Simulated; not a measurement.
# SiCl4, one structure, two calculations

Cell: a Materials Project structure (computed, not necessarily an observed phase).

```
Si Cl
1.0
     9.79117    0.00000    0.00000
     0.00000    6.43901    0.00000
    -2.27742    0.00000    9.62622
Si Cl
4 16
Direct
  0.75052 0.07129 0.64391
  0.24948 0.57129 0.85609
  0.24948 0.92871 0.35609
  0.75052 0.42871 0.14391
  0.58880 0.92402 0.69834
  0.41120 0.42402 0.80166
  0.41120 0.07598 0.30166
  0.58880 0.57598 0.19834
  0.91909 0.06717 0.80626
  0.08091 0.56717 0.69374
  0.08091 0.93283 0.19374
  0.91909 0.43283 0.30626
  0.79800 0.92510 0.47994
  0.20200 0.42510 0.02006
  0.20200 0.07490 0.52006
  0.79800 0.57490 0.97994
  0.69486 0.36806 0.59207
  0.30514 0.86806 0.90793
  0.30514 0.63194 0.40793
  0.69486 0.13194 0.09207
```

Atoms are numbered from 1 in the order listed; like atoms form one site, named after its first atom.

First run. All values are calculated (DFT, PBE, plane waves and PAW, scalar-relativistic, 420 eV cutoff, Γ-centred 3×5×3 k-points, Fermi–Dirac smearing 0.02 eV), not measured.

```tsv
site	atom	V_zz (10²¹ V/m²)	η
Si	1	0.068	0.37
Cl5	5	21.2	0.01
Cl9	9	21.3	0.01
Cl13	13	21.3	0.01
Cl17	17	21.3	0.00
```

Second run. The same atoms and settings, except that the functional is r2SCAN and the cutoff is 500 eV.

**Question.** Given the first result, estimate the second.

**Answer.** 

```json
{"site": "Si", "atom": "1", "V_zz": "0.071", "η": "0.33", "change of V_zz": "0.00"}
{"site": "Cl5", "atom": "5", "V_zz": "20.7", "η": "0.01", "change of V_zz": "-0.51"}
{"site": "Cl9", "atom": "9", "V_zz": "20.8", "η": "0.01", "change of V_zz": "-0.52"}
{"site": "Cl13", "atom": "13", "V_zz": "20.8", "η": "0.02", "change of V_zz": "-0.50"}
{"site": "Cl17", "atom": "17", "V_zz": "20.8", "η": "0.00", "change of V_zz": "-0.50"}
```

The largest change of V_zz is on Cl9, from 21.3 to 20.8. In per cent, |V_zz| changes by -2 on Cl (all sites that start above 0.5).

For the first run: The largest force is 0.3 eV/Å, so the atoms aren't at the calculated equilibrium and relaxing them would move these values.

Of two timed runs behind this (inputs of 20 atoms), the shorter needed 81 s of wall time and the longer 2.8 min, on one thread of Arm Neoverse V1. Launch command: `dft run input.yaml --threads 1 --pin off --max-ram 2560MiB --backend cpu --events-out ev --progress --plain --runs-dir out`. The hosts were shared, and the program was a development build.
